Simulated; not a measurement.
## TiCo3: the effect of functional

Crystal: TiCo3.

```
CELL_PARAMETERS angstrom
3.61799 0.00000 0.00000
0.00000 3.61799 0.00000
0.00000 0.00000 3.61799
ATOMIC_POSITIONS crystal
Co 0.50000 0.50000 0.00000
Co 0.50000 0.00000 0.50000
Co 0.00000 0.50000 0.50000
Ti 0.00000 0.00000 0.00000
```

The cell isn't the ideal one: volume scaled by 1.04.

Alike in all runs:

| Item | Value |
| --- | --- |
| Program | unnamed code |
| Task | single point |
| Potentials or basis | all-electron LAPW, scalar-relativistic |
| Basis error allowed | 0.002 eV/atom |
| k mesh | 8 × 8 × 8 |
| Occupations | fermi-dirac, width 0.05 eV |
| Spin | collinear spin, ferromagnetic start |
| Starting moments | [2.0, 2.0, 2.0, 1.0] μB |

Task: One run gave: pressure -18.6 GPa; moment 2.45 μB. Which functional did it use?
A. LDA
B. PBEsol
C. r2SCAN

Result: A.

```tsv
functional	cutoff	pressure (GPa)	moment (μB)
LDA	268 eV (chosen from the basis error)	-18.6	2.45
PBEsol	267 eV (chosen from the basis error)	-10.9	2.66
r2SCAN	267 eV (chosen from the basis error)	-4.2	2.89
```

Caveats: the starting moments weren't kept.

Wall-clock times with 4 atoms in the input: PBEsol single point, 24 s; LDA single point, 59 s; r2SCAN single point, 60 s. They ran on 4 threads of Intel Xeon Platinum 8375C (Ice Lake). Each time covers all that its run computed. The hosts were shared with other jobs. The program was a development build.
